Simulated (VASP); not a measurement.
# Cu3N (Pm-3m) in VASP: notebook

Runs on Cu3N. Level: HSE06. Tasks: single point.

Everything below comes from runs of VASP 6.6.1. Logs are shortened: lines on timing, memory, paths and dates and some standing lists are left out, and cuts for length are marked.

## (1) The crystal as given

The structure is cubic, space group Pm-3m (No. 221). Conventional cell: a = 3.807 Å, b = 3.807 Å, c = 3.807 Å, α = 90.00°, β = 90.00°, γ = 90.00°. Around Cu (site symmetry 4/mmm) lie 2 N at 1.90 Å. N (site symmetry m-3m) is surrounded by 6 Cu at 1.90 Å.

## (2) Single point, HSE06

File POSCAR:

```
Cu3N
1.0
    3.8070000000      0.0000000000      0.0000000000
    0.0000000000      3.8070000000      0.0000000000
    0.0000000000      0.0000000000      3.8070000000
Cu N
3 1
Direct
    0.0000000000      0.0000000000      0.5000000000
    0.0000000000      0.5000000000      0.0000000000
    0.5000000000      0.0000000000      0.0000000000
    0.0000000000      0.0000000000      0.0000000000
```

File INCAR.step1:

```
  ALGO = Normal
  EDIFF = 1E-5
  ENCUT = 280
  GGA = PE
  ISIF = 2
  ISMEAR = 0
  LASPH = T
  LCHARG = F
  LREAL = F
  LWAVE = T
  NBANDS = 27
  NELM = 100
  NKRED = 1
  PREC = Accurate
  SIGMA = 0.01
```

File INCAR.step2:

```
  ALGO = Normal
  EDIFF = 1E-6
  ENCUT = 280
  GGA = PE
  HFSCREEN = 0.2
  ISIF = 2
  ISMEAR = 0
  ISTART = 1
  LASPH = T
  LCHARG = F
  LHFCALC = T
  LREAL = F
  LWAVE = F
  NBANDS = 27
  NELM = 100
  NKRED = 1
  PREC = Accurate
  PRECFOCK = Fast
  SIGMA = 0.01
```

File KPOINTS:

```
k-points
0
Gamma
  3 3 3
```

Potentials or basis: VASP PAW PBE potentials, release 64 (Cu, N).

Run with:

```console
$ cat potpaw_PBE.64/Cu/POTCAR potpaw_PBE.64/N/POTCAR > POTCAR
$ cp INCAR.step1 INCAR
$ mpirun -np 1 vasp_std > vasp.out
$ cp INCAR.step2 INCAR
$ mpirun -np 1 vasp_std > vasp.out
```

OUTCAR:

```text
EDIFF = 1E-6
   ENCUT = 280
   GGA = PE
   HFSCREEN = 0.2
   ISIF = 2
   ISMEAR = 0
   ISTART = 1
   LASPH = T
   LHFCALC = T
   LREAL = F
   NELM = 100
   NKRED = 1
   PREC = Accurate
   PRECFOCK = Fast

 Found      4 irreducible k-points:

 Following reciprocal coordinates:
            Coordinates               Weight
  0.000000  0.000000  0.000000      1.000000
  0.333333  0.000000  0.000000      6.000000
  0.333333  0.333333  0.000000     12.000000
  0.333333  0.333333  0.333333      8.000000
   k-points           NKPTS =      4   k-points in BZ     NKDIM =     27   number of bands    NBANDS=     27
   number of dos      NEDOS =    301   number of ions     NIONS =      4
   total plane-waves  NPLWV =  13824
   dimension x,y,z NGX =    24 NGY =   24 NGZ =   24
   dimension x,y,z NGXF=    48 NGYF=   48 NGZF=   48
   ions per type =               3   1
   NGX,Y,Z   is equivalent  to a cutoff of  10.48, 10.48, 10.48 a.u.
   NGXF,Y,Z  is equivalent  to a cutoff of  20.96, 20.96, 20.96 a.u.
 SYSTEM =  unknown system
   PREC   = accura    normal or accurate (medium, high low for compatibility)
   ISTART =      1    job   : 0-new  1-cont  2-samecut
   ICHARG =      0    charge: 1-file 2-atom 10-const
   ISPIN  =      1    spin polarized calculation?
   LNONCOLLINEAR =      F non collinear calculations
   LSORBIT =      F    spin-orbit coupling
   LASPH  =      T    aspherical Exc in radial PAW
   ENCUT  =  280.0 eV  20.58 Ry    4.54 a.u.   5.19  5.19  5.19*2*pi/ulx,y,z
   NELM   =    100;   NELMIN=  2; NELMDL=  0     # of ELM steps
   EDIFF  = 0.1E-05   stopping-criterion for ELM
   LREAL  =      F    real-space projection
   EDIFFG = 0.1E-04   stopping-criterion for IOM
   NSW    =      0    number of steps for IOM
   IBRION =     -1    ionic relax: 0-MD 1-quasi-New 2-CG
   NFREE  =      0    steps in history (QN), initial steepest desc. (CG)
   ISIF   =      2    stress and relaxation
   ISYM   =      3    0-nonsym 1-usesym 2-fastsym
   POTIM  = 0.5000    time-step for ionic-motion
   TEBEG  =    0.0;   TEEND  =   0.0 temperature during run
   PSTRESS=    0.0 pullay stress
   NELECT =      38.0000    total number of electrons
   NUPDOWN=      -1.0000    fix difference up-down
   EMIN   =  10.00;   EMAX   =-10.00  energy-range for DOS
   EFERMI =   0.00;   METHOD = LEGACY
   ISMEAR =     0;   SIGMA  =   0.01  broadening in eV -4-tet -1-fermi 0-gaus
   EFERMI_NEDOS =   21; number of points for ismear=-14 and -15
   IALGO  =     38    algorithm
   IMIX   =      1    mixing-type and parameters
     AMIX     =   0.40;   BMIX     =  1.00
     AMIX_MAG =   1.60;   BMIX_MAG =  1.00
  volume/ion in A,a.u.               =      13.79        93.09
  Fermi-wavevector in a.u.,A,eV,Ry     =   1.445728  2.732029 28.437924  2.090128
  Thomas-Fermi vector in A             =   2.563877
   LORBIT       =      0    0 simple, 1 ext, 2 COOP (PROOUT), +10 PAW based schemes
   GGA     = PE    functional components
   LHFCALC =     T    Hartree Fock is set to
   PRECFOCK=fast      Normal, Fast or Accurate (Low or Medium for compatibility)
   ENCUT4O =  -1.0   cutoff for four orbital integrals eV
   NKREDX  =     1    reduce k-point grid by
   NKREDY  =     1    reduce k-point grid by
   NKREDZ  =     1    reduce k-point grid by
   AEXX    =    0.2500 exact exchange contribution
   HFSCREEN=    0.2000 screening length (either q_TF or 0.3 A-1)
   HFSCREENC=   0.2000 screening length for correlation (either q_TF or 0.3 A-1)
   ENCUTFOCK=  -1.0 apply spherical cutoff to Coloumb kernel
   IVDW    =     0    specifies the selected vdW correction
   LEPSILON=     F    determine dielectric tensor
   LRPA    =     F    only Hartree local field effects (RPA)
 non-spin polarized calculation
 Gauss-broadening in eV      SIGMA  =   0.01
  energy-cutoff  :      280.00
  volume of cell :       55.18
 maximum number of plane-waves:       594
 NGX is ok and might be reduce to    24
  NGX = 12; NGY = 12; NGZ = 12

 number of electron      37.9999772 magnetization

 Free energy of the ion-electron system (eV)
  ---------------------------------------------------
  ext. energy  EPLUGINS =         0.00000000
  ---------------------------------------------------
  free energy    TOTEN  =       -20.49236063 eV

  energy without entropy =      -20.49236063  energy(sigma->0) =      -20.49236063

 E-fermi :   3.4832     XC(G=0):  -8.8364

 val. band max:        3.4228865740   @ k =   0.3333   0.3333   0.3333
 cond. band min:       6.3828953029   @ k =   0.0000   0.0000   0.0000
 fundamental gap:      2.9600087289
 Fermi energy:         3.4831589779

 k-point     1 :       0.0000    0.0000    0.0000
  band No.  band energies     occupation
      1     -14.2300      2.00000
      2      -1.5067      2.00000
      3      -0.7119      2.00000
      4      -0.7119      2.00000
      5      -0.7119      2.00000
      6      -0.6875      2.00000
[... 19 lines left out ...]
     26      18.3524      0.00000
     27      18.3525      0.00000

 k-point     2 :       0.3333    0.0000    0.0000
  band No.  band energies     occupation
      1     -13.9071      2.00000
      2      -3.1189      2.00000
      3      -1.6801      2.00000
      4      -1.6801      2.00000
      5      -0.6547      2.00000
      6      -0.6272      2.00000
[... 19 lines left out ...]
     26      15.8035      0.00000
     27      15.8046      0.00000

 k-point     3 :       0.3333    0.3333    0.0000
  band No.  band energies     occupation
      1     -13.5761      2.00000
      2      -3.3621      2.00000
      3      -3.3565      2.00000
      4      -2.1947      2.00000
      5      -0.1278      2.00000
      6       0.0044      2.00000
[... 19 lines left out ...]
     26      15.2618      0.00000
     27      18.0848      0.00000

 k-point     4 :       0.3333    0.3333    0.3333
  band No.  band energies     occupation
      1     -13.2375      2.00000
      2      -3.6289      2.00000
      3      -3.6289      2.00000
      4      -3.5617      2.00000
      5      -0.1845      2.00000
      6       0.0962      2.00000
[... 19 lines left out ...]
     26      13.9133      0.00000
     27      19.5845      0.00000

------------------------ aborting loop because EDIFF is reached ----------------------------------------

  FORCE on cell =-STRESS in cart. coord.  units (eV):
  Direction    XX          YY          ZZ          XY          YZ          ZX
  --------------------------------------------------------------------------------------
  -------------------------------------------------------------------------------------
  Total       -5.2170171     -5.2170171     -5.2170171     -0.0000000     -0.0000000     -0.0000000
  in kB     -151.4900872   -151.4900872   -151.4900872     -0.0000000     -0.0000000     -0.0000000
  external PRESSURE =    -151.4900872 kB  Pullay stress =       0.0000000 kB

 VOLUME and BASIS-vectors are now :
 -----------------------------------------------------------------------------
  energy-cutoff  :      280.00
  volume of cell :       55.18
      direct lattice vectors                 reciprocal lattice vectors
     3.807000000  0.000000000  0.000000000     0.262674022  0.000000000  0.000000000
     0.000000000  3.807000000  0.000000000     0.000000000  0.262674022  0.000000000
     0.000000000  0.000000000  3.807000000     0.000000000  0.000000000  0.262674022

 POSITION                                       TOTAL-FORCE (eV/Angst)
 -----------------------------------------------------------------------------------
      0.00000      0.00000      1.90350         0.000000      0.000000      0.000000
      0.00000      1.90350      0.00000         0.000000      0.000000      0.000000
      1.90350      0.00000      0.00000         0.000000      0.000000      0.000000
      0.00000      0.00000      0.00000         0.000000      0.000000      0.000000
 -----------------------------------------------------------------------------------
    total drift:                                0.000042     -0.000007      0.000004

  FREE ENERGIE OF THE ION-ELECTRON SYSTEM (eV)
  ---------------------------------------------------
  free  energy   TOTEN  =       -20.4923606340 eV

  energy  without entropy=      -20.4923606340  energy(sigma->0) =      -20.49236063
```

OUTCAR.step1:

```text
EDIFF = 1E-5
   ENCUT = 280
   GGA = PE
   ISIF = 2
[... 231 lines left out ...]
      0.00000      0.00000      1.90350         0.000000      0.000000      0.000000
      0.00000      1.90350      0.00000         0.000000      0.000000      0.000000
      1.90350      0.00000      0.00000         0.000000      0.000000      0.000000
      0.00000      0.00000      0.00000         0.000000      0.000000      0.000000
 -----------------------------------------------------------------------------------
    total drift:                                0.000000      0.000000     -0.000000

  FREE ENERGIE OF THE ION-ELECTRON SYSTEM (eV)
  ---------------------------------------------------
  free  energy   TOTEN  =       -18.3555219607 eV

  energy  without entropy=      -18.3555219607  energy(sigma->0) =      -18.35552196
```

OSZICAR.step1:

```text
N       E                     dE             d eps       ncg     rms          rms(c)
DAV:   1     0.240772242316E+03    0.24077E+03   -0.11543E+04   216   0.130E+03
DAV:   2     0.441372351870E+00   -0.24033E+03   -0.22798E+03   222   0.302E+02
DAV:   3    -0.220614056223E+02   -0.22503E+02   -0.21802E+02   279   0.117E+02
DAV:   4    -0.225634303465E+02   -0.50202E+00   -0.49920E+00   266   0.196E+01
DAV:   5    -0.225691623563E+02   -0.57320E-02   -0.57310E-02   272   0.183E+00    0.150E+01
DAV:   6    -0.203548945261E+02    0.22143E+01   -0.32312E+01   274   0.114E+02    0.952E+00
DAV:   7    -0.183826544276E+02    0.19722E+01   -0.81445E+00   263   0.606E+01    0.294E+00
DAV:   8    -0.183800942874E+02    0.25601E-02   -0.42625E-01   245   0.397E+00    0.164E+00
DAV:   9    -0.183560977884E+02    0.23996E-01   -0.23596E-02   277   0.205E+00    0.247E-01
DAV:  10    -0.183556698532E+02    0.42794E-03   -0.61528E-03   306   0.116E+00    0.972E-02
DAV:  11    -0.183555436493E+02    0.12620E-03   -0.73871E-04   301   0.469E-01    0.380E-02
DAV:  12    -0.183555215132E+02    0.22136E-04   -0.11637E-04   269   0.111E-01    0.739E-03
DAV:  13    -0.183555219607E+02   -0.44750E-06   -0.14898E-05   208   0.336E-02
   1 F= -.18355522E+02 E0= -.18355522E+02  d E =-.209101E-20
```

It took 1.7 min on 1 thread of Intel Xeon Platinum 8375C at 2.90GHz (Ice Lake), shared host; peak memory 0.23 GiB.

The run converged, but a check on its numbers failed (symmetry, net force, bounds or a known fault of this set-up), so they aren't taken as properties of the crystal.

Caveat: the k mesh is coarse (spacing up to 0.55 Å⁻¹), so the values aren't converged, least of all with exact exchange; the cutoff lies under the usual one of these potentials, so the numbers hold a large basis-set error; the PAW data sets were made with another functional, which shifts forces and pressure a little; an odd mesh through Γ misses points on the zone boundary, where band edges often lie.

## (3) Single point, HSE06

POSCAR is that of step 2.

Edit INCAR.step1 of step 2 so:

```diff
@@ -2,3 +2,3 @@
   EDIFF = 1E-5
-  ENCUT = 280
+  ENCUT = 400
   GGA = PE
```

Edit INCAR.step2 of step 2 so:

```diff
@@ -2,3 +2,3 @@
   EDIFF = 1E-6
-  ENCUT = 280
+  ENCUT = 400
   GGA = PE
```

File KPOINTS:

```
k-points
0
Gamma
  2 2 2
```

Potentials or basis: VASP PAW PBE potentials, release 64 (Cu, N).

Run with:

```console
$ cat potpaw_PBE.64/Cu/POTCAR potpaw_PBE.64/N/POTCAR > POTCAR
$ cp INCAR.step1 INCAR
$ mpirun -np 1 vasp_std > vasp.out
$ cp INCAR.step2 INCAR
$ mpirun -np 1 vasp_std > vasp.out
```

It took 80 s on 1 thread of Intel Xeon Platinum 8375C at 2.90GHz (Ice Lake), shared host; peak memory 0.25 GiB.

The run converged, but some of its settings lie outside the range that counts as converged, so its numbers aren't taken as properties of the crystal.

Results:

| Item | Value |
| --- | --- |
| Free energy | -19.6798 eV |
| Band gap on the k mesh | 1.02 eV, indirect (least direct gap 1.81 eV) |

Caveat: the k mesh is coarse (spacing up to 0.83 Å⁻¹), so the values aren't converged, least of all with exact exchange; the cutoff is under 1.25 times the usual one of these potentials, so pressure, stress and relaxed cells hold a basis-set (Pulay) error; the PAW data sets were made with another functional, which shifts forces and pressure a little.

## (4) Single point, HSE06

POSCAR is that of step 3.

Edit INCAR.step1 of step 3 so:

```diff
@@ -2,3 +2,3 @@
   EDIFF = 1E-5
-  ENCUT = 400
+  ENCUT = 520
   GGA = PE
```

Edit INCAR.step2 of step 3 so:

```diff
@@ -2,3 +2,3 @@
   EDIFF = 1E-6
-  ENCUT = 400
+  ENCUT = 520
   GGA = PE
```

KPOINTS is that of step 3.

Run with:

```console
$ cat potpaw_PBE.64/Cu/POTCAR potpaw_PBE.64/N/POTCAR > POTCAR
$ cp INCAR.step1 INCAR
$ mpirun -np 1 vasp_std > vasp.out
$ cp INCAR.step2 INCAR
$ mpirun -np 1 vasp_std > vasp.out
```

Wall time 75 s (1 thread of Intel Xeon Platinum 8375C at 2.90GHz (Ice Lake), shared host); peak memory 0.25 GiB.

The run converged, but some of its settings lie outside the range that counts as converged, so its numbers aren't taken as properties of the crystal.

What came out:

```
Free energy            : -19.6883 eV
Pressure               : 5.4 GPa
Band gap on the k mesh : 1.03 eV, indirect (least direct gap 1.81 eV)
```

Caveat: the k mesh is coarse (spacing up to 0.83 Å⁻¹), so the values aren't converged, least of all with exact exchange; the PAW data sets were made with another functional, which shifts forces and pressure a little.

## (5) Single point, HSE06

POSCAR is that of step 4.

Edit INCAR.step1 of step 4 so:

```diff
@@ -2,3 +2,3 @@
   EDIFF = 1E-5
-  ENCUT = 520
+  ENCUT = 400
   GGA = PE
@@ -12,3 +12,3 @@
   NELM = 100
-  NKRED = 1
+  NKRED = 3
   PREC = Accurate
```

Edit INCAR.step2 of step 4 so:

```diff
@@ -2,3 +2,3 @@
   EDIFF = 1E-6
-  ENCUT = 520
+  ENCUT = 400
   GGA = PE
@@ -15,3 +15,3 @@
   NELM = 100
-  NKRED = 1
+  NKRED = 3
   PREC = Accurate
```

File KPOINTS:

```
k-points
0
Gamma
  3 3 3
```

Run with:

```console
$ cat potpaw_PBE.64/Cu/POTCAR potpaw_PBE.64/N/POTCAR > POTCAR
$ cp INCAR.step1 INCAR
$ mpirun -np 1 vasp_std > vasp.out
$ cp INCAR.step2 INCAR
$ mpirun -np 1 vasp_std > vasp.out
```

Run time: 28 s. Hardware: 1 thread of Intel Xeon Platinum 8375C at 2.90GHz (Ice Lake), shared host; peak memory 0.25 GiB.

These settings aren't checked as converged: the numbers below hold their error.

Results:

```
Free energy            : -23.4406 eV
Band gap on the k mesh : 3.88 eV, indirect (least direct gap 5.21 eV)
```

Caveat: the k mesh is coarse (spacing up to 0.55 Å⁻¹), so the values aren't converged, least of all with exact exchange; the cutoff is under 1.25 times the usual one of these potentials, so pressure, stress and relaxed cells hold a basis-set (Pulay) error; the PAW data sets were made with another functional, which shifts forces and pressure a little; an odd mesh through Γ misses points on the zone boundary, where band edges often lie.

## (6) The reference run

An earlier run on the cell as given: functional PBEsol; potentials or basis VASP PAW PBE potentials, release 64 (Cu, N); cutoff 520 eV; k mesh 7 × 7 × 7; occupations fermi-dirac, width 0.05 eV; no spin polarisation.

- Pressure: -3.6 GPa
- Band gap on the k mesh: 0.95 eV, indirect (least direct gap 1.34 eV)
